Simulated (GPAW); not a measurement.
A run of GPAW 26.7.0 is set up as follows.

The input run.py:

```python
from ase.eos import EquationOfState
from ase.io import Trajectory, read
from ase.units import GPa
from gpaw import GPAW, PW

atoms = read('Ge.xyz')

traj = Trajectory('eos.traj', 'w')
volumes, energies = [], []
for x in [0.94, 0.96, 0.98, 1.0, 1.02, 1.04, 1.06]:
    a = atoms.copy()
    a.set_cell(atoms.cell * x**(1 / 3), scale_atoms=True)
    calc = GPAW(mode=PW(600),
                xc='revPBE',
                kpts={'size': (8, 8, 8), 'gamma': True},
                occupations={'name': 'fermi-dirac', 'width': 0.05},
                nbands=11,
                convergence={'density': 1e-05, 'energy': 1e-05},
                maxiter=150,
                txt=f'eos-{x:.2f}.txt')
    a.calc = calc
    energies.append(a.get_potential_energy(force_consistent=True))
    volumes.append(a.get_volume())
    p = -a.get_stress()[:3].mean() / GPa
    calc.write(f'eos-{x:.2f}.gpw')
    traj.write(a)
    print(f'{x:.2f} {volumes[-1]:10.4f} A^3 {energies[-1]:14.6f} eV {p:9.3f} GPa', flush=True)

v0, e0, B = EquationOfState(volumes, energies, eos='birchmurnaghan').fit()
print(f'V0 = {v0:.4f} A^3, E0 = {e0:.6f} eV, B0 = {B / GPa:.2f} GPa')
```

File Ge.xyz:

```xyz
2
Lattice="0.0000000000 2.8289100000 2.8289100000 2.8289100000 0.0000000000 2.8289100000 2.8289100000 2.8289100000 0.0000000000" Properties=species:S:1:pos:R:3 pbc="T T T"
Ge     4.2433650000      4.2433650000      4.2433650000
Ge     2.8289100000      2.8289100000      2.8289100000
```

Potentials or basis: the program's PAW data sets (release 1.2.1) made for this functional, pw.

The run is started by

```bash
$ OMP_NUM_THREADS=1 python run.py
```

**Question.** Estimate the equilibrium volume.

**Answer.** 24.51 Å³/atom (rough: see the caveat).

**Question.** What does it give for the bulk modulus?

**Answer.** 53 GPa (rough).

Energy against volume, from the lowest point:
| volume (Å³/atom) | energy (meV/atom) |
| --- | --- |
| 21.281 | 93.67 |
| 21.733 | 65.66 |
| 22.186 | 43.40 |
| 22.639 | 26.27 |
| 23.092 | 13.64 |
| 23.545 | 4.98 |
| 23.997 | 0.00 |

Caveat: the minimum lies near or beyond the end of the volumes run.

The revPBE equation of state behind this (2 atoms in its input) took 64 s of wall time on one thread of Arm Neoverse V1. The host was shared with other jobs, which can slow a run.
